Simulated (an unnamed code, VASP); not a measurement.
**Two plane-wave programs on RbCl**

Contents of INCAR:

```
PREC = Accurate ; ENCUT = 520
EDIFF = 1E-6 ; ISMEAR = 0
SIGMA = 0.1 ; LREAL = False
LASPH = True ; NELM = 60
ALGO = Normal ; ISIF = 2
LWAVE = False ; LCHARG = False
NBANDS = 15
```

KPOINTS

```
regular mesh
0
Gamma
  4 4 4
```

File POSCAR:

```
RbCl
1.0
    3.9359705100      0.0000000000      0.0000000000
    0.0000000000      3.9359705100      0.0000000000
    0.0000000000      0.0000000000      3.9359705100
Rb Cl
1 1
Direct
    0.0000000000      0.0000000000      0.0000000000
    0.5000000000      0.5000000000      0.5000000000
```

Input for the unnamed code:

```yaml
crystal:
  lattice:
    - [3.93597051, 0.0, 0.0]
    - [0.0, 3.93597051, 0.0]
    - [0.0, 0.0, 3.93597051]
  atoms:
    - { symbol: Rb, position: [0.0, 0.0, 0.0] }
    - { symbol: Cl, position: [0.5, 0.5, 0.5] }
basis:
  ecutwfc: 420
kpoints:
  mp_grid: { grid: [4, 4, 4] }
hamiltonian:
  xc: lda
scf:
  occupations: { method: gaussian, width: 0.1 }
output:
  forces: true
  stress: true
  eigenvalues: true
```

Measurements of this composition are mostly on another form, of space group No. 225.

Alike in both runs: task single point; functional LDA; k mesh 4 × 4 × 4; occupations gaussian, width 0.1 eV; no spin polarisation.

|  | VASP | unnamed code |
| --- | --- | --- |
| version | VASP 6.6.1 | unnamed code |
| potentials or method | VASP PAW LDA potentials, release 64 (Rb_sv, Cl) | scalar-relativistic, plane waves, PAW |
| plane-wave cutoff (eV) | 520 | 420 |
| valence electrons in the cell | 16 | 16 |

```tsv
	VASP	unnamed code	unnamed code less VASP
gap on the k mesh at the Fermi level (eV)	4.53	4.52	-0.012
least direct gap on the mesh (eV)	4.63	4.62	-0.013
pressure (GPa)	-2.3	-2.3	-0.03
```

A k mesh can miss the band edges. LDA gaps usually lie below the measured ones, often by a third to a half.
